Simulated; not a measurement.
Structure relaxation of SrSi₂

All numbers below come from DFT PBE, scalar-relativistic, plane waves, PAW. Cutoff 420 eV, Γ-centred k mesh, Gaussian smearing, no spin polarisation in the final step.

A relaxed cell is given with its space group left out.

```xyz
6
Lattice="-2.2319 2.2319 6.9153 2.2319 -2.2319 6.9153 2.2319 2.2319 -6.9153" Properties=species:S:1:pos:R:3 pbc="T T T"
Sr    0.0000    0.0000    0.0000
Sr    0.0000    2.2319    3.4576
Si    0.0000    0.0000    5.7458
Si    2.2319    0.0000    2.2881
Si    2.2319    0.0000    4.6271
Si    0.0000    0.0000    8.0848
```

Formation energies are uncorrected and refer to the elements' standard structures at the same level.

What space group does it have?

I4_1/amd (No. 141). Conventional cell: a = 4.464 Å, c = 13.831 Å. Around Sr lie 12 Si at 3.20–3.37 Å; Si has 1 Si at 2.34 Å and 2 Si at 2.50 Å.

What is its formation energy per atom?

-0.37 eV/atom.

Is it a metal?

Yes, bands cross the Fermi level on the 12×12×12 mesh.

The final run used a 12×12×12 mesh on its 6-atom cell and 0.10 eV smearing. The k mesh leaves about 4 meV/atom of noise in metals.

Cost: 3 runs of about 2.7 core-minutes in all, on Arm Neoverse V2 (shared hosts).